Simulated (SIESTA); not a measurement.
Runs of SIESTA 5.4.2 on CSO. Symmetry: Cm, No. 8, monoclinic system. Conventional cell: a = 5.201 Å, b = 7.256 Å, c = 4.245 Å, α = 90.00°, β = 102.67°, γ = 90.00°. S (site symmetry m) has 1 C at 1.56 Å as nearest neighbours. O (site symmetry m) has 1 C at 1.18 Å as nearest neighbours. C (site symmetry m) is surrounded by 1 O at 1.18 Å. The cell comes from a database or a generator and needn't be the stable form of this composition.

```csv
task,level,potentials or basis,gap on the mesh (eV),pressure (GPa),V0 of scaled cells (Å³/atom),B0 (GPa),largest force (eV/Å)
band structure,BLYP,"PseudoDojo 0.4 standard (PBE files), DZP (energy shift 0.003 Ry)",4.92,3.9,-,-,2.20
equation of state,PBEsol,"PseudoDojo 0.4 standard (PBEsol files), DZP (energy shift 0.003 Ry)",-,-,26.87,62,-
band structure,PBEsol,"PseudoDojo 0.4 standard (PBEsol files), DZP (energy shift 0.003 Ry)",(a),(c),-,-,1.56
equation of state,LDA,"PseudoDojo 0.4 standard (LDA files), DZP (energy shift 0.003 Ry)",-,-,26.22,65,-
band structure,LDA,"PseudoDojo 0.4 standard (LDA files), DZP (energy shift 0.003 Ry)",4.87,(b),-,-,(d)
```

Alike in all rows: no spin polarisation; cell as given; k mesh 7 × 7 × 7; smearing fermi-dirac 0.05 eV; grid cutoff 800 Ry; energy shift 0.003 Ry.

Q: Estimate the missing entries.

A: (a) 4.96; (b) 0.4; (c) 2.0; (d) 1.28.

Caveats: the basis of atomic orbitals isn't converged, which shifts pressures, moduli and gaps; the cell was scaled at fixed shape and fractional positions, which overstates the stiffness of a crystal with free parameters, most of all of layers and chains (some runs); forces of over 1 eV/Å show positions far from the minimum, so gaps and moduli don't describe the material at rest (some runs); the potentials were made for another functional, which shifts forces and pressure (some runs).

A k mesh can miss the band edges.

Not every run made on this cell is shown here.

Wall-clock times with 3 atoms in the input: LDA band structure, 21 s; BLYP band structure, 23 s; PBEsol band structure, 24 s; LDA equation of state, 2.5 min; PBEsol equation of state, 4.4 min. They ran on one thread of various Arm Neoverse and Intel Xeon processors. Each time covers all that its run computed. The hosts were shared with other jobs, which can slow a run.
